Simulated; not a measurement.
# Al2Ru: convergence and cost

This session on Al2Ru sets out to sweep the k-point mesh on the displaced cell.

Program: an electronic-structure code. Level of theory: DFT PBE, scalar-relativistic, plane waves, PAW. These are calculated values, not measurements.

1 further run of the same task is left out (set aside as unsound or not needed).

### 1 The structure to begin with

The structure is orthorhombic, space group Fddd (No. 70). Conventional cell: a = 4.705 Å, b = 7.980 Å, c = 8.783 Å, α = 90.00°, β = 90.00°, γ = 90.00°. Around Al (site symmetry 2) lie 5 Ru at 2.57 to 2.72 Å and 5 Al at 2.60 to 2.73 Å. Ru (site symmetry 222) has 10 Al at 2.57 to 2.72 Å as nearest neighbours.

Coordinates:

```cif
data_structure
_symmetry_space_group_name_H-M 'P 1'
_symmetry_Int_Tables_number 1
_cell_length_a 5.9333
_cell_length_b 4.9819
_cell_length_c 4.6317
_cell_angle_alpha 76.123
_cell_angle_beta 54.602
_cell_angle_gamma 49.275
_cell_volume 82.44
loop_
_atom_site_label
_atom_site_type_symbol
_atom_site_fract_x
_atom_site_fract_y
_atom_site_fract_z
_atom_site_occupancy
Al1 Al 0.07906 0.42094 0.07906 1
Al2 Al 0.42094 0.07906 0.42094 1
Al3 Al 0.17094 0.82906 0.17094 1
Al4 Al 0.82906 0.17094 0.82906 1
Ru1 Ru 0.75000 0.75000 0.75000 1
Ru2 Ru 0.50000 0.50000 0.50000 1
```

Source of the structure: the Materials Project (structure only). It is taken as it stands there.

### 2 The base input

input.yaml

```yaml
crystal:
  lattice:
    - [0.0, 3.9898374997, 4.3915250777]
    - [2.3524746913, 0.0, 4.3915250777]
    - [2.3524746913, 3.9898374997, 0.0]
  atoms:
    - { symbol: Al, position: [0.07906103, 0.42093897, 0.07906103] }
    - { symbol: Al, position: [0.42093897, 0.07906103, 0.42093897] }
    - { symbol: Al, position: [0.17093897, 0.82906103, 0.17093897] }
    - { symbol: Al, position: [0.82906103, 0.17093897, 0.82906103] }
    - { symbol: Ru, position: [0.75, 0.75, 0.75] }
    - { symbol: Ru, position: [0.5, 0.5, 0.5] }
basis:
  ecutwfc: 420
kpoints:
  mp_grid: { grid: [10, 10, 10] }
hamiltonian:
  xc: pbe
scf:
  occupations: { method: gaussian, width: 0.01 }
output:
  forces: true
  stress: true
  eigenvalues: true
  populations: true
  write_density: true
  write_potential: true
  elf: true
  volumetric_format: npy
```

Its results, from an earlier run: -2318.5876 eV/atom at zero smearing, pressure 3.87 GPa, largest force 0.028 eV/Å, gap on the mesh 0.09 eV, in 6 SCF cycles and 21 s.

The runs on the displaced cell use a copy made earlier, with the atoms moved and the axes strained (about 1 %) at random, so that forces and shear stress do not vanish.

### 3 K-point mesh on the displaced cell set to 1×1×1

input.yaml

```yaml
crystal:
  lattice:
    - [0.0529171655, 3.9973273993, 4.290160336]
    - [2.4116476635, 0.0228694021, 4.2977297097]
    - [2.3629294666, 3.976933779, 0.0468751789]
  atoms:
    - { symbol: Al, position: [0.089026555, 0.4259200438, 0.0860103818] }
    - { symbol: Al, position: [0.447832114, 0.0624033042, 0.3702542786] }
    - { symbol: Al, position: [0.1895570851, 0.8171346838, 0.1546400665] }
    - { symbol: Al, position: [0.7781889778, 0.1697987011, 0.8929503318] }
    - { symbol: Ru, position: [0.7401826596, 0.7465081934, 0.7642399612] }
    - { symbol: Ru, position: [0.5098601743, 0.4707150283, 0.4832243085] }
basis:
  ecutwfc: 420
kpoints:
  mp_grid: { grid: [1, 1, 1] }
hamiltonian:
  xc: pbe
scf:
  occupations: { method: gaussian, width: 0.01 }
output:
  forces: true
  stress: true
  eigenvalues: true
```

The run is started by

```sh
$ dft run input.yaml --threads 1 --pin off --max-ram 2560MiB --backend cpu --events-out ev --progress --plain --runs-dir out
```

Standard output, shortened:

```text
Warning: RAYON_NUM_THREADS=1 ignored (pool sized by the plan → 1); use --threads N
[...]
Pseudopotentials: kind: paw
Pseudopotential: Al, paw, valence charge 3, recommended cutoff 420 eV (normal), Al.paw
Pseudopotential: Ru, paw, valence charge 16, recommended cutoff 420 eV (normal), Ru.paw
Functional definition: PBE
[...]
Crystal: 6 atoms, lattice volume = 80.152 Å³
Basis set: ecut = 420 eV, 1573 PW (Γ), exchange–correlation on 80×72×64 points (8 copies of the dense FFT grid, shifted against one another)
Bands: 28, of which v1, the nominal top of the filled ones, is band 22 counted from 1 (21 counted from 0)
Symmetry: 1 space group operations
Space group: P1 (ITA 1), of the structure as read, at distance tolerance 4.3e-5 Å
k-points: 1
[...]
SCF iter   1: F=—  HF=-13904.310879 eV  |F-HF|=—  |Δ(HF+E_count)|=         —  Δρ=6.45e-2  dr2=4.88e0  ethr=1.77e-3  ⟨swp⟩=6.0  Hψ=118  notcnv=0
[...]
SCF iter   8: F=-13903.379862 eV  HF=-13903.379862 eV  |F-HF|=1.02e-8  |Δ(HF+E_count)|=   1.18e-8  Δρ=8.79e-6  dr2=4.22e-8  ethr=2.27e-10  ⟨swp⟩=3.0  Hψ=113  notcnv=0
[...]
SCF converged after 8 iterations
Free energy (F): -13903.379862 eV
[...]
E sigma→0 (E₀):  -13903.379862 eV
Fermi energy:    15.416558 eV
[...]
--- Forces (eV/Å), atoms counted from 1 ---
  atom   1  Al    -0.88613897    -0.14196213    -1.61598171
  atom   2  Al     3.60453894     1.42102702    -5.22181947
  atom   3  Al     1.63853502    -0.63739734     0.11749912
  atom   4  Al    -4.06378262    -1.18789547     5.03689681
  atom   5  Ru    -2.31313940    -0.53834004     0.16956022
  atom   6  Ru     2.01977699     1.08456209     1.51386594
[...]
--- Stress (GPa, compression-positive) ---
        5.435778      -0.401722      -9.177168
       -0.401722      32.976810      -4.315186
       -9.177162      -4.315192      21.225627
  P = ⅓ Tr σ = 19.8794 GPa (198.794 kbar)
--- Band table (eV) ---
  k-point 0: bands = ["-58.9070", "-58.8805", "-29.1900", "-29.1522", "-28.8496", "-28.7622", "-28.7490", "-28.6824", "3.4337", "8.1073", "9.4521", "9.6524", "10.0732", "10.5007", "10.5439", "10.7265", "10.9000", "11.8487", "12.2536", "12.9188", "13.3170", "14.8470", "15.9861", "16.4815", [...]
```

Wall time 1.1 s (1 thread of Intel Xeon Platinum 8488C (Sapphire Rapids), shared host); peak memory 0.33 GiB.

Read-out: -2317.2300 eV/atom at zero smearing, pressure 19.88 GPa, largest force 6.580 eV/Å and a gap of 1.14 eV on the mesh.

### 4 K-point mesh on the displaced cell: 2×2×2

Changes to input.yaml since step 3:

```diff
@@ -15,3 +15,3 @@
 kpoints:
-  mp_grid: { grid: [1, 1, 1] }
+  mp_grid: { grid: [2, 2, 2] }
 hamiltonian:
```

The run is started by

```sh
$ dft run input.yaml --threads 1 --pin off --max-ram 2560MiB --backend cpu --events-out ev --progress --plain --runs-dir out
```

Standard output, shortened:

```text
Warning: RAYON_NUM_THREADS=1 ignored (pool sized by the plan → 1); use --threads N
[...]
[... 4 set-up lines as earlier in the session ...]
[...]
Crystal: 6 atoms, lattice volume = 80.152 Å³
Basis set: ecut = 420 eV, 1573 PW (Γ), exchange–correlation on 80×72×64 points (8 copies of the dense FFT grid, shifted against one another)
Bands: 28, of which v1, the nominal top of the filled ones, is band 22 counted from 1 (21 counted from 0)
[... 2 set-up lines as earlier in the session ...]
k-points: 8
[...]
SCF iter   1: F=—  HF=-13909.793574 eV  |F-HF|=—  |Δ(HF+E_count)|=         —  Δρ=7.16e-3  dr2=2.54e-2  ethr=1.77e-3  ⟨swp⟩=7.2  Hψ=1082  notcnv=0
[...]
SCF iter   7: F=-13909.788891 eV  HF=-13909.788891 eV  |F-HF|=1.62e-10  |Δ(HF+E_count)|=   2.35e-8  Δρ=6.02e-6  dr2=1.30e-8  ethr=2.27e-10  ⟨swp⟩=5.9  Hψ=771  notcnv=0
[...]
SCF converged after 7 iterations
Free energy (F): -13909.788891 eV
[...]
E sigma→0 (E₀):  -13909.788891 eV
Fermi energy:    14.668453 eV
[...]
--- Forces (eV/Å), atoms counted from 1 ---
  atom   1  Al    -0.76965746    -0.86575131    -1.47870210
  atom   2  Al     3.15138551     2.16514796    -5.09673492
  atom   3  Al     1.72695104    -0.28541742     0.04649612
  atom   4  Al    -3.60525605    -1.49078062     5.02034572
  atom   5  Ru    -1.31795578    -0.45066256     0.53963467
  atom   6  Ru     0.81451138     0.92748082     0.96896740
[...]
--- Stress (GPa, compression-positive) ---
        9.157531      -0.488472      -8.132669
       -0.488472      12.024913      -4.663812
       -8.132669      -4.663813      27.526559
  P = ⅓ Tr σ = 16.2363 GPa (162.363 kbar)
--- Band table (eV; the first three rows and the last of 8) ---
[... band rows left out ...]
[...]
```

Run time: 1.3 s. Hardware: 1 thread of Intel Xeon Platinum 8488C (Sapphire Rapids), shared host; peak memory 0.36 GiB.

Result: -2318.2981 eV/atom at zero smearing, pressure 16.24 GPa, largest force 6.371 eV/Å and a gap of 0.08 eV on the mesh.

### 5 K-point mesh on the displaced cell set to 4×4×4

Changes to input.yaml since step 4:

```diff
@@ -15,3 +15,3 @@
 kpoints:
-  mp_grid: { grid: [2, 2, 2] }
+  mp_grid: { grid: [4, 4, 4] }
 hamiltonian:
```

The run is started by

```sh
$ dft run input.yaml --threads 1 --pin off --max-ram 2560MiB --backend cpu --events-out ev --progress --plain --runs-dir out
```

Standard output, shortened:

```text
Warning: RAYON_NUM_THREADS=1 ignored (pool sized by the plan → 1); use --threads N
[...]
[... 4 set-up lines as earlier in the session ...]
[...]
Crystal: 6 atoms, lattice volume = 80.152 Å³
Basis set: ecut = 420 eV, 1573 PW (Γ), exchange–correlation on 80×72×64 points (8 copies of the dense FFT grid, shifted against one another)
Bands: 28, of which v1, the nominal top of the filled ones, is band 22 counted from 1 (21 counted from 0)
[... 2 set-up lines as earlier in the session ...]
k-points: 36 of 64 (time reversal used)
[...]
SCF iter   1: F=—  HF=-13909.913220 eV  |F-HF|=—  |Δ(HF+E_count)|=         —  Δρ=4.71e-3  dr2=1.19e-2  ethr=1.77e-3  ⟨swp⟩=7.2  Hψ=4884  notcnv=0
[...]
SCF iter   6: F=-13909.911279 eV  HF=-13909.911279 eV  |F-HF|=9.88e-9  |Δ(HF+E_count)|=   1.77e-7  Δρ=1.36e-5  dr2=8.15e-8  ethr=2.27e-10  ⟨swp⟩=5.4  Hψ=4129  notcnv=0
[...]
SCF converged after 6 iterations
Free energy (F): -13909.911279 eV
[...]
E sigma→0 (E₀):  -13909.911279 eV
Fermi energy:    14.680442 eV
[...]
--- Forces (eV/Å), atoms counted from 1 ---
  atom   1  Al    -0.72685395    -0.86726171    -1.47114243
  atom   2  Al     3.07772024     2.15761508    -5.08529788
  atom   3  Al     1.69673683    -0.34198638     0.00230817
  atom   4  Al    -3.53357863    -1.44181095     5.02925846
  atom   5  Ru    -1.25193141    -0.38730047     0.51983862
  atom   6  Ru     0.73798972     0.88071735     1.00498977
[...]
--- Stress (GPa, compression-positive) ---
        9.575472      -0.568635      -7.943196
       -0.568636      10.853962      -4.122149
       -7.943198      -4.122152      26.028018
  P = ⅓ Tr σ = 15.4858 GPa (154.858 kbar)
--- Band table (eV; the first three rows and the last of 36) ---
[... band rows left out ...]
[...]
```

Run time: 5.8 s. Hardware: 1 thread of Intel Xeon Platinum 8488C (Sapphire Rapids), shared host; peak memory 0.38 GiB.

This run gives -2318.3185 eV/atom at zero smearing, pressure 15.49 GPa, largest force 6.324 eV/Å and a gap of 0.10 eV on the mesh.

### 6 K-point mesh on the displaced cell set to 6×6×6

Changes to input.yaml since step 5:

```diff
@@ -15,3 +15,3 @@
 kpoints:
-  mp_grid: { grid: [4, 4, 4] }
+  mp_grid: { grid: [6, 6, 6] }
 hamiltonian:
```

The run is started by

```sh
$ dft run input.yaml --threads 1 --pin off --max-ram 2560MiB --backend cpu --events-out ev --progress --plain --runs-dir out
```

Standard output, shortened:

```text
Warning: RAYON_NUM_THREADS=1 ignored (pool sized by the plan → 1); use --threads N
[...]
[... 4 set-up lines as earlier in the session ...]
[...]
Crystal: 6 atoms, lattice volume = 80.152 Å³
Basis set: ecut = 420 eV, 1573 PW (Γ), exchange–correlation on 80×72×64 points (8 copies of the dense FFT grid, shifted against one another)
Bands: 28, of which v1, the nominal top of the filled ones, is band 22 counted from 1 (21 counted from 0)
[... 2 set-up lines as earlier in the session ...]
k-points: 112 of 216 (time reversal used)
[...]
SCF iter   1: F=—  HF=-13909.913817 eV  |F-HF|=—  |Δ(HF+E_count)|=         —  Δρ=4.70e-3  dr2=1.18e-2  ethr=1.77e-3  ⟨swp⟩=7.5  Hψ=15406  notcnv=0
[...]
SCF iter   6: F=-13909.911859 eV  HF=-13909.911859 eV  |F-HF|=9.23e-9  |Δ(HF+E_count)|=   1.43e-7  Δρ=1.37e-5  dr2=8.17e-8  ethr=2.27e-10  ⟨swp⟩=4.7  Hψ=12584  notcnv=0
[...]
SCF converged after 6 iterations
Free energy (F): -13909.911859 eV
[...]
E sigma→0 (E₀):  -13909.911859 eV
Fermi energy:    14.680487 eV
[...]
--- Forces (eV/Å), atoms counted from 1 ---
  atom   1  Al    -0.72266582    -0.86338606    -1.46540066
  atom   2  Al     3.07706866     2.15436115    -5.08163632
  atom   3  Al     1.69282061    -0.34509952    -0.00231085
  atom   4  Al    -3.53314968    -1.43967409     5.02542786
  atom   5  Ru    -1.25206069    -0.38590091     0.52052177
  atom   6  Ru     0.73806938     0.87967299     1.00335662
[...]
--- Stress (GPa, compression-positive) ---
        9.615657      -0.568072      -7.929123
       -0.568073      10.723778      -4.129853
       -7.929125      -4.129856      26.102720
  P = ⅓ Tr σ = 15.4807 GPa (154.807 kbar)
--- Band table (eV; the first three rows and the last of 112) ---
[... band rows left out ...]
[...]
```

It took 18 s on 1 thread of Intel Xeon Platinum 8488C (Sapphire Rapids), shared host; peak memory 0.49 GiB.

This run gives -2318.3186 eV/atom at zero smearing, pressure 15.48 GPa, largest force 6.319 eV/Å and a gap of 0.10 eV on the mesh.

### 7 Summary: the k-point mesh on the displaced cell

ΔE: energy per atom at zero smearing, less that of the run at 8×8×8. Pressure is positive in compression.

| mesh | ΔE (meV/atom) | pressure (GPa) | largest change of a force component (eV/Å) | gap on the mesh (eV) | irreducible points | SCF cycles | CPU time |
| --- | --- | --- | --- | --- | --- | --- | --- |
| 1×1×1 | 1089 | 19.88 | 1.282 | 1.139 | 1 | 8 | 0.99 s |
| 2×2×2 | 20.5 | 16.24 | 0.077 | 0.078 | 8 | 7 | 1.2 s |
| 4×4×4 | 0.13 | 15.49 | 0.006 | 0.098 | 36 | 6 | 5.7 s |
| 6×6×6 | 0.04 | 15.48 | 0.002 | 0.099 | 112 | 6 | 18 s |
| 8×8×8 | 0.00 | 15.48 | 0.000 | 0.093 | 260 | 6 | 40 s |

CPU times come from a shared host, so they are rough.

### 8 Summary of results

```
                                                                  quantity         value
k-point mesh on the displaced cell: within 10 and 1 meV/atom of 8×8×8 from  4×4×4; 4×4×4
```

In words: For the k-point mesh on the displaced cell, the energy stays within 1 meV/atom of the reference from 4×4×4 on, at about 0.14 of the reference's time. That is measured against the best run here, which may itself be short of the limit. A mesh shows the true gap only if it holds both band edges, so the gap need not fall steadily as the mesh grows. The energy moves one way along this series. Forces stay within 0.01 eV/Å of the reference from 4×4×4 on.
